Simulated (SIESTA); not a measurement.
The system is BiClO.

```
Bi Cl O
1.0
     3.88551    0.00000    0.00000
     0.00000    3.88551    0.00000
     0.00000    0.00000    7.34890
Bi Cl O
2 2 2
Direct
  0.00000 0.50000 0.67096
  0.50000 0.00000 0.32904
  0.50000 0.00000 0.85280
  0.00000 0.50000 0.14720
  0.50000 0.50000 0.50000
  0.00000 0.00000 0.50000
```

| Quantity | Value |
| --- | --- |
| Program | SIESTA 5.4.2 |
| Task | relaxation of cell and atoms |
| Functional | PBE |
| Potentials or basis | PseudoDojo 0.4 standard (PBE files) |
| Basis | DZ (energy shift 0.003 Ry; two zetas on semicore shells) |
| Grid cutoff | 800 Ry |
| Energy shift | 0.003 Ry |
| k mesh | 7 × 7 × 4 |
| Occupations | fermi-dirac, width 0.05 eV |
| Spin | no spin polarisation |

At the start: pressure 7.1 GPa; volume 18.49 Å³/atom.

Q: Where does the relaxation end?

A: Over 17 steps the energy falls by 30.9 meV/atom and the volume is 19.26 Å³/atom (+4.2 %); space group P4/nmm (No. 129, to 0.05 Å).

Step by step:
```tsv
step	energy change (eV)	largest force (eV/Å)	pressure (GPa)	volume (Å³)
1	0.0000	1.0901	7.12	110.95
2	-0.1315	0.1780	2.41	113.78
3	0.0342	1.8779	-3.40	118.40
4	-0.1346	0.4257	1.52	114.38
5	-0.1713	0.1013	-0.64	117.70
6	-0.1729	0.0610	-0.31	117.16
7	-0.1811	0.1021	0.17	116.31
8	-0.1814	0.0910	0.10	116.44
9	-0.1680	0.5321	-1.23	116.37
10	-0.1825	0.0729	-0.22	116.43
11	-0.1841	0.0496	-0.21	116.20
12	-0.1853	0.0145	-0.17	115.85
13	-0.1837	0.0654	-0.06	115.27
14	-0.1853	0.0109	-0.16	115.78
15	-0.1683	0.4157	2.06	113.93
16	-0.1854	0.0133	-0.03	115.67
17	-0.1854	0.0087	0.00	115.58
```

Final structure:
```cif
data_structure
_symmetry_space_group_name_H-M 'P 1'
_symmetry_Int_Tables_number 1
_cell_length_a 4.0035
_cell_length_b 4.0035
_cell_length_c 7.2115
_cell_angle_alpha 90.000
_cell_angle_beta 90.000
_cell_angle_gamma 90.000
_cell_volume 115.58
loop_
_atom_site_label
_atom_site_type_symbol
_atom_site_fract_x
_atom_site_fract_y
_atom_site_fract_z
_atom_site_occupancy
Bi1 Bi 0.00000 0.50000 0.67703 1
Bi2 Bi 0.50000 0.00000 0.32297 1
Cl1 Cl 0.50000 0.00000 0.85782 1
Cl2 Cl 0.00000 0.50000 0.14218 1
O1 O 0.50000 0.50000 0.50000 1
O2 O 0.00000 0.00000 0.50000 1
```

Caveat: the basis has no polarisation orbitals; the basis of atomic orbitals isn't converged, which shifts pressures, moduli and gaps.

Time and hardware: the PBE cell relaxation behind this (6 atoms in its input) took 6.9 min (wall time) on one thread of Intel Xeon 6975P-C (Granite Rapids). Command: `siesta BiClO.fdf > BiClO.out 2>&1`. The host was shared, so the time is rough.
